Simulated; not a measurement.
Ca2Sn with a Ca vacancy — gradients around a point defect

Defect: a Ca vacancy, cell charge -2, 23 atoms; a supercell of Ca2Sn (space group Pnma) built from a Materials Project structure (computed, not necessarily an observed phase), with all atoms left at the host's positions.

```cif
data_Ca15Sn8
_symmetry_space_group_name_H-M 'Cm'
_symmetry_Int_Tables_number 8
_cell_length_a 15.8880
_cell_length_b 10.1336
_cell_length_c 12.4300
_cell_angle_alpha 90.000
_cell_angle_beta 129.725
_cell_angle_gamma 90.000
loop_
_atom_site_label
_atom_site_type_symbol
_atom_site_symmetry_multiplicity
_atom_site_Wyckoff_symbol
_atom_site_fract_x
_atom_site_fract_y
_atom_site_fract_z
Ca1 Ca 2 a 0.7384 0.0000 0.5704
Ca2 Ca 2 a 0.2384 0.0000 0.5704
Ca3 Ca 4 b 0.5116 0.2500 0.4296
Ca5 Ca 2 a 0.1681 0.0000 0.9296
Ca6 Ca 2 a 0.6681 0.0000 0.9296
Ca7 Ca 4 b 0.0819 0.2500 0.0704
Ca9 Ca 2 a 0.4778 0.5000 0.1829
Ca10 Ca 4 b 0.2722 0.7500 0.8171
Ca12 Ca 2 a 0.7949 0.0000 0.3171
Ca13 Ca 2 a 0.7949 0.5000 0.3171
Ca14 Ca 4 b 0.9551 0.7500 0.6829
Sn16 Sn 2 a 0.0549 0.0000 0.6093
Sn17 Sn 2 a 0.0549 0.5000 0.6093
Sn18 Sn 4 b 0.6951 0.7500 0.3907
Sn20 Sn 2 a 0.9456 0.0000 0.8907
Sn21 Sn 2 a 0.4456 0.0000 0.8907
Sn22 Sn 4 b 0.3044 0.2500 0.1093
```

One atom of each set is listed; the run and its k-mesh use a cell of 23 atoms with edges of 10.82, 12.43, 9.42 Å.

The vacancy sits at fractional position (0.4778, 0.0000, 0.1829).

Level of theory: DFT, PBE, plane waves and PAW, scalar-relativistic, 420 eV cutoff, Γ-centred 3×3×3 k-points, Fermi–Dirac smearing 0.01 eV, cell charge -2.

V_zz is the principal component of the electric field gradient with the largest magnitude, η = (V_xx − V_yy)/V_zz and C_Q = eQV_zz/h.

Moments used: Q(43Ca) = -40.80 mb. A dash for C_Q marks nuclei without such a moment.

**Question.** List the sites by distance from the defect with their parameters.

**Answer.** The run is not spin-polarised.

```json
{"site": "Sn21", "atoms alike": "1", "distance (Å)": "3.33", "V_zz (10²¹ V/m²)": "4.51", "η": "0.93", "C_Q (MHz)": "–"}
{"site": "Sn22", "atoms alike": "2", "distance (Å)": "3.41", "V_zz (10²¹ V/m²)": "-3.75", "η": "0.53", "C_Q (MHz)": "–"}
{"site": "Sn18", "atoms alike": "2", "distance (Å)": "3.69", "V_zz (10²¹ V/m²)": "-6.32", "η": "0.32", "C_Q (MHz)": "–"}
{"site": "Ca3", "atoms alike": "2", "distance (Å)": "3.74", "V_zz (10²¹ V/m²)": "0.93", "η": "0.54", "C_Q (MHz)": "-0.918"}
{"site": "Ca7", "atoms alike": "2", "distance (Å)": "3.75", "V_zz (10²¹ V/m²)": "0.97", "η": "0.29", "C_Q (MHz)": "-0.953"}
{"site": "Ca5", "atoms alike": "1", "distance (Å)": "3.78", "V_zz (10²¹ V/m²)": "1.27", "η": "0.05", "C_Q (MHz)": "-1.25"}
{"site": "Ca1", "atoms alike": "1", "distance (Å)": "3.85", "V_zz (10²¹ V/m²)": "1.21", "η": "0.10", "C_Q (MHz)": "-1.20"}
{"site": "Ca12", "atoms alike": "1", "distance (Å)": "4.17", "V_zz (10²¹ V/m²)": "0.95", "η": "0.32", "C_Q (MHz)": "-0.938"}
{"site": "Ca13", "atoms alike": "1", "distance (Å)": "4.17", "V_zz (10²¹ V/m²)": "1.08", "η": "0.02", "C_Q (MHz)": "-1.07"}
{"site": "Ca10", "atoms alike": "2", "distance (Å)": "4.33", "V_zz (10²¹ V/m²)": "0.89", "η": "0.80", "C_Q (MHz)": "-0.878"}
{"site": "Sn17", "atoms alike": "1", "distance (Å)": "4.61", "V_zz (10²¹ V/m²)": "-6.60", "η": "0.30", "C_Q (MHz)": "–"}
{"site": "Ca9", "atoms alike": "1", "distance (Å)": "5.07", "V_zz (10²¹ V/m²)": "1.08", "η": "0.18", "C_Q (MHz)": "-1.06"}
{"site": "Sn20", "atoms alike": "1", "distance (Å)": "6.06", "V_zz (10²¹ V/m²)": "2.96", "η": "0.45", "C_Q (MHz)": "–"}
{"site": "Ca14", "atoms alike": "2", "distance (Å)": "6.50", "V_zz (10²¹ V/m²)": "-0.64", "η": "0.98", "C_Q (MHz)": "0.629"}
```

The nearest sites are listed, then the nearest (where missing) and the farthest of each element: 14 of 17 sites, with |V_zz| up to 2.08 on the others.

In the pure host the sites of Ca and Sn aren't cubic and carry a gradient already, which isn't given here, so their values aren't the defect's effect alone.

The defect repeats with the cell of 23 atoms, so it feels its images. Ca9, Sn20 and Ca14 lie about as near to a second image as to the first, so V_zz and η there (zeros too) aren't those beside a lone defect. The gap on the mesh is only 0.11 eV, so the electronic state itself may be unsound. A uniform background compensates the cell's charge. Without spin–orbit coupling (the program notes it for Sn) the gradients can shift by some per cent, and by up to a factor of two as the program warns. With a gap of 0.1 eV on this mesh, small gradients can still move by 0.1 × 10²¹ V/m² or more as the k-mesh gets denser. The neighbours have not yet relaxed around the defect (largest force 0.42 eV/Å), and relaxing can change the values around it severalfold. Where η is near 1 the sign of V_zz means little.

The run took 81 s of wall time (5.3 min of CPU time) and 2.9 GiB at its peak, on 4 threads of Arm Neoverse V1 (aarch64; 8 cores open to the job, memory cap 8.0 GiB, no GPU), a shared host with a load of 0.3 a core.
